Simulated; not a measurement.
A 4-atom cell of SnSe started from a crystallographic database, relaxed with r2SCAN+rVV10, was run in a plane-wave code under altered settings. All numbers are computed, without spin polarisation but where a row says otherwise.

```
CELL_PARAMETERS angstrom
2.12367 -5.90403 0.00000
2.12367 5.90403 0.00000
0.00000 0.00000 4.22886
ATOMIC_POSITIONS crystal
Sn 0.87410 0.12590 0.25000
Sn 0.12590 0.87410 0.75000
Se 0.64510 0.35490 0.25000
Se 0.35490 0.64510 0.75000
```

The base run's other keys:
```yaml
kpoints:
  mp_grid: { grid: [4, 4, 4] }
hamiltonian:
  xc: hse06
scf:
  occupations: { method: fixed }
  n_extra_bands: 5
```

It takes 20 iterations with 2071 plane waves at 420 eV and 21 k points, and leaves a mean stress of +0.36 GPa. The gap over this mesh is 0.865 eV.

Outcomes, with energy and stress as changes against the base:
```csv
setting,outcome,ΔF (meV/atom),Δ mean stress (GPa),gap on the mesh (eV),iterations
"PBE hybrid, exx coeff 1.5, omega 0.1 1/Å",refused,–,–,–,–
"PBE hybrid, exx coeff 0.1, unscreened",converged,–,+0.9,0.883,16
crystal.symmetry.detect: false,cut off,–,–,–,18
```
A dash marks a value that wasn't obtained or can't be compared. «Cut off» means the job's short time limit, which needn't be the setting's fault. Stress is positive in compression.

- PBE hybrid, exx coeff 1.5, omega 0.1 1/Å. The input is refused before any iteration. Error: invalid value for `hamiltonian.xc.exx.coeff`: must be finite and in (0, 1]; got 1.5
- PBE hybrid, exx coeff 0.1, unscreened. That is 10 % exact exchange, at all ranges, against HSE06's 25 % screened at 0.208 1/Å. The mean stress moves by +0.9 GPa and the gap on the mesh by +0.018 eV (to 0.883). Totals of different functionals aren't comparable.
- crystal.symmetry.detect: false. The run had no result when its short time limit came, after 18 iterations (the base needs 20).

Spin-orbit coupling is left out, which matters wherever the heavy atoms make up the band edges.

The stress of a hybrid is loosely converged in these runs.

The meshes of the hybrids are coarse, so their gaps aren't converged to the digits shown.
